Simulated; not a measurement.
The system is IrO2.

```
CELL_PARAMETERS angstrom
4.90337 0.00000 0.00000
0.00000 4.90337 0.00000
0.00000 0.00000 4.90337
ATOMIC_POSITIONS crystal
Ir 0.00000 0.00000 0.00000
Ir 0.00000 0.50000 0.50000
Ir 0.50000 0.00000 0.50000
Ir 0.50000 0.50000 0.00000
O 0.34987 0.34987 0.34987
O 0.65013 0.84987 0.15013
O 0.15013 0.65013 0.84987
O 0.84987 0.15013 0.65013
O 0.65013 0.65013 0.65013
O 0.34987 0.15013 0.84987
O 0.84987 0.34987 0.15013
O 0.15013 0.84987 0.34987
```

Measurements of this composition are mostly on another form, of space group No. 136.

```yaml
Program: an electronic-structure code
Task: relaxation of cell and atoms
Functional: RPBE
Potentials_or_basis: built-in PAW
Cutoff: "420 eV (not typed: the program's choice for these potentials)"
k_mesh: 6 × 6 × 6
Occupations: fermi-dirac, width 0.05 eV
Spin: no spin polarisation
```

At the start: volume 9.82 Å³/atom.

**Question.** Where does the relaxation end?

**Answer.** It ends after 6 steps and the volume is 10.12 Å³/atom (+3.0 %); space group Pa-3 (No. 205, to 0.05 Å).

Step by step:
```csv
step,energy change (eV),largest force (eV/Å),volume (Å³)
1,0.0000,0.0216,117.89
2,-0.0752,0.0220,121.33
3,-0.0754,0.0015,121.35
4,-0.0948,0.0015,121.35
5,-0.0944,0.0001,121.47
6,-0.0949,0.0000,121.47
```

Final structure:
```xyz
12
Lattice="4.9524 0.0000 0.0000 0.0000 4.9524 0.0000 0.0000 0.0000 4.9524" Properties=species:S:1:pos:R:3 pbc="T T T"
Ir    0.0000    0.0000    0.0000
Ir    0.0000    2.4762    2.4762
Ir    2.4762    0.0000    2.4762
Ir    2.4762    2.4762    0.0000
O     1.7249    1.7249    1.7249
O     3.2276    4.2011    0.7513
O     0.7513    3.2276    4.2011
O     4.2011    0.7513    3.2276
O     3.2276    3.2276    3.2276
O     1.7249    0.7513    4.2011
O     4.2011    1.7249    0.7513
O     0.7513    4.2011    1.7249
```

Caveat: the plane-wave basis is chosen anew once the cell has moved, so the energies of steps on either side of that aren't comparable; the pressure holds a Pulay correction of +0.8 GPa for the finite cutoff; the PAW data sets come from PBE, with cores solved anew for the run's functional, which leaves a small shift of forces and pressure.

Time and hardware: a run of the RPBE cell relaxation behind this (12 atoms in its input) took 21 s of wall time on 4 threads of AMD EPYC 7R43 (Zen 3), with a peak memory of 0.65 GiB. Launch command: `dft run input.yaml --threads 4 --pin off --max-ram 11264MiB --backend cpu --events-out ev --progress --plain --runs-dir out`. The host was shared with other jobs. The program was a development build.
